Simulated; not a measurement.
Crystal: Ti3In.

```xyz
4
Lattice="-2.0443 2.0443 4.3674 2.0443 -2.0443 4.3674 2.0443 2.0443 -4.3674" Properties=species:S:1:pos:R:3 pbc="T T T"
In    0.0000    0.0000    0.0000
Ti    0.0000    0.0000    4.3674
Ti    2.0443    0.0000    2.1837
Ti    0.0000    2.0443    2.1837
```

The cell comes from a database or a generator and needn't be the stable form of this composition.

Base run:

```yaml
Program: an electronic-structure code
Functional: PBEsol
Potentials_or_basis: all-electron LAPW, scalar-relativistic
Cutoff: 211 eV
Density_cutoff: 843 eV
Basis_error_allowed: 0.002 eV/atom
k_mesh: 9 × 9 × 9
Occupations: fermi-dirac, width 0.05 eV
Spin: no spin polarisation
```

Its results: pressure -4.8 GPa.

Question: The run is repeated on the same cell with these changes: functional from PBEsol to r2SCAN. What comes out?

Answer: Pressure -1.6 GPa.

Not every run made on this cell is shown here.

Wall time of the runs with 4 atoms in the input: PBEsol band structure, 39 s; r2SCAN band structure, 45 s. They ran on 2 threads of Arm Neoverse V1. The times give a sense of scale, and aren't a controlled comparison. The hosts were shared, and the program was a development build.
